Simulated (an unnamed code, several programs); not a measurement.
A 4-atom cell of BaO (P6_3/mmc) from a materials database, relaxed with r2SCAN in the unnamed code (plane waves, PAW): space group P6_3/mmc (No. 194), hexagonal; conventional cell a = 3.787 Å, c = 6.617 Å, 20.54 Å³ an atom. Ba is surrounded by 6 O at 2.74 Å; O is surrounded by 6 Ba at 2.74 Å. The cell was then scaled with its shape and fractional coordinates held, which makes it stiffer than a relaxed compression. Calculated for a static, non-magnetic cell.

```tsv
V (Å³/atom)	E (meV/atom)
19.310	19.29
19.926	4.56
20.542	0.00
21.775	15.51
```

Problem. Pass a cubic E = c₀ + c₁u + c₂u² + c₃u³, with u = V − 20.388 Å³, through these points.

Solution. c₀ = 0.27, c₁ = -3.550, c₂ = 11.942, c₃ = -1.0523 (meV and Å³).

Problem. Where is the minimum, and what bulk modulus follows?

Solution. dE/du = 0 at u = +0.152, so V₀ = 20.54 Å³. B = V₀ d²E/dV² = 20.54 × (2c₂ + 6c₃u) = 20.54 × 22.927 = 471 meV/Å³, and 1 meV/Å³ is 0.16022 GPa: 75 GPa. A third-order Birch-Murnaghan fit to all five points gives 20.54 Å³ and 75 GPa.

Problem. Predict the energy and the pressure at the withheld volume, 21.159 Å³.

Solution. With u = +0.771: E ≈ 4.15 meV and P = −dE/dV ≈ -2.08 GPa. The run gives 4.08 meV and, from its stress, -2.07 GPa.

Time and hardware: 5 of the runs behind this (r2SCAN single point; inputs of 4 atoms) took 2.4 to 3 s of wall time each (median 2.7 s), on 2 threads of Arm Neoverse V2. Launch command: `dft run input.yaml --threads 2 --pin off --max-ram 2764MiB --backend cpu --events-out ev --progress --plain --runs-dir out`. The hosts were shared, and the unnamed code was a development build.
